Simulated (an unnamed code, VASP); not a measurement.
**Two plane-wave programs on K**

File INCAR:

```
SYSTEM = K
PREC = Accurate
ENCUT = 600
EDIFF = 1E-7
ISMEAR = -1
SIGMA = 0.05
LREAL = .FALSE.
LASPH = .TRUE.
NELM = 60
ALGO = Normal
ISIF = 3
LWAVE = .FALSE.
LCHARG = .FALSE.
GGA = PS
IVDW = 12
IBRION = 2
NSW = 60
EDIFFG = -0.01
```

Contents of KPOINTS:

```
Automatic mesh
0
G
  7 7 7
  0 0 0
```

The input POSCAR:

```
K
1.0
   -2.6975585167      2.6975585167      2.6975585167
    2.6975585167     -2.6975585167      2.6975585167
    2.6975585167      2.6975585167     -2.6975585167
K
1
Direct
    0.0000000000      0.0000000000      0.0000000000
```

File input.yaml:

```yaml
crystal:
  lattice:
    - [-2.6975585167, 2.6975585167, 2.6975585167]
    - [2.6975585167, -2.6975585167, 2.6975585167]
    - [2.6975585167, 2.6975585167, -2.6975585167]
  atoms:
    - { symbol: K, position: [0.0, 0.0, 0.0] }
hamiltonian:
  xc: pbesol
  pseudopotentials: { kind: paw }
  dispersion: d3bj
kpoints:
  mp_grid: { grid: [7, 7, 7] }
scf:
  occupations: { method: fermi_dirac, width: 0.05 }
output:
  forces: true
  stress: true
  eigenvalues: true
  write_density: true
  write_potential: true
  elf: true
  volumetric_format: npy
relax:
  f_tol: 0.01
  max_steps: 40
  cell: { stress_tol: 0.05 }
```

Alike in both runs: task relaxation of cell and atoms; functional PBEsol; dispersion D3(BJ); k mesh 7 × 7 × 7; occupations fermi-dirac, width 0.05 eV; no spin polarisation.

```csv
,VASP,unnamed code
version,VASP 6.6.1,unnamed code
potentials or method,"VASP PAW PBE potentials, release 64 (K_sv)",unnamed-code PAW
plane-wave cutoff (eV),600,420
valence electrons in the cell,9,9
```

|  | VASP | unnamed code | unnamed code less VASP |
| --- | --- | --- | --- |
| gap on the k mesh at the Fermi level, each at its own relaxed structure (eV) | none | none | - |
| relaxed volume (Å³/atom) | 65.18 | 65.28 | +0.102 |
| relaxed cell length with the largest relative difference (Å) | 4.391 | 4.393 | +0.0023 |
| energy change over the relaxation (meV/atom) | -25 | -25 | -0.1 |

A gap of «none» marks a metal or a gap that the smearing closes.

Caveats: the volume moved by over 15 %; pairwise dispersion overbinds metals, which lowers pressure and volume; the PAW data sets were made with another functional, which shifts forces and pressure a little (VASP); the plane-wave basis is chosen anew once the cell has moved, so the energies of steps on either side of that aren't comparable (unnamed code); the PAW data sets come from PBE, with cores solved anew for the run's functional, which leaves a small shift of forces and pressure (unnamed code).

Run times:

|  | VASP | unnamed code |
| --- | --- | --- |
| wall time | not given | 2.1 s |
| run on | 1 core | 2 threads |
| processor | AMD EPYC 7R13 (Zen 3) | Intel Xeon Platinum 8488C (Sapphire Rapids) |
| launch command | `mpirun -np 1 vasp_std > vasp.out` | `dft run input.yaml --threads 2 --pin off --max-ram 5632MiB --backend cpu --events-out ev --progress --plain --runs-dir out` |

Each time is that of a single run on a shared host, so it is rough. The unnamed code's time covers its whole relaxation, of 5 steps. The unnamed code was a development build.
